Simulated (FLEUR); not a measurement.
Runs of FLEUR MaX-R8.1 (later development tree) on NiO2. It takes space group P-3m1 (No. 164, trigonal). The conventional cell has a = 2.799 Å, b = 2.799 Å, c = 4.618 Å, α = 90.00°, β = 90.00°, γ = 120.00°. Around Ni (site symmetry -3m) lie 6 O at 1.88 Å. O (site symmetry 3m) is surrounded by 3 Ni at 1.88 Å. The cell comes from a database or a generator and needn't be the stable form of this composition.

```csv
task,level,spin,U,k mesh,gmax,muffin-tin radii,local orbitals a species,max iterations,mixing factor,kmax,gap on the mesh (eV),moment (μB)
single point,PBEsol+U,"collinear, ferromagnetic start",Ni d U = 6 eV,9 × 9 × 5,16.5 1/bohr,"Ni 1.84, O 1.41 bohr","Ni 4, O 3",100,0.05,5.33 1/bohr,1.59,0.00
single point,PBEsol+U,"collinear, ferromagnetic start",Ni d U = 3 eV,9 × 9 × 5,16.5 1/bohr,"Ni 1.84, O 1.41 bohr","Ni 4, O 3",100,0.05,5.33 1/bohr,1.54,0.00
single point,PBEsol+U,"collinear, ferromagnetic start",Ni d U = 2 eV,9 × 9 × 5,16.5 1/bohr,"Ni 1.84, O 1.41 bohr","Ni 4, O 3",100,0.05,5.33 1/bohr,1.41,0.00
band structure,r2SCAN,"collinear, ferromagnetic start",-,11 × 11 × 6,16.3 1/bohr,"Ni 1.86, O 1.42 bohr","Ni 5, O 3",80,0.05,5.27 1/bohr,(a),0.00
```

Alike in all rows: potentials or basis all-electron, FLAPW; cell as given; smearing fermi-dirac 0.05 eV.

Estimate the missing entries.

(a) 1.39.

Caveats: an odd mesh through Γ misses points on the zone boundary, where band edges often lie (some runs); the meta-GGA is that of a development version, with a GGA for the radial functions and cores and without core tails (some runs).

Wall time of the runs with 3 atoms in the input: PBEsol+U single point (3 runs), 4 to 4.6 min each on one thread of Arm Neoverse V2; r2SCAN band structure, 9 min on one thread of Arm Neoverse V1. Launch command of the longest: `inpgen -f crystal.txt -profile fastHighL; fleur_MPI; fleur_MPI (bands)`. The times give a sense of scale, and aren't a controlled comparison. The hosts were shared with other jobs, which can slow a run.
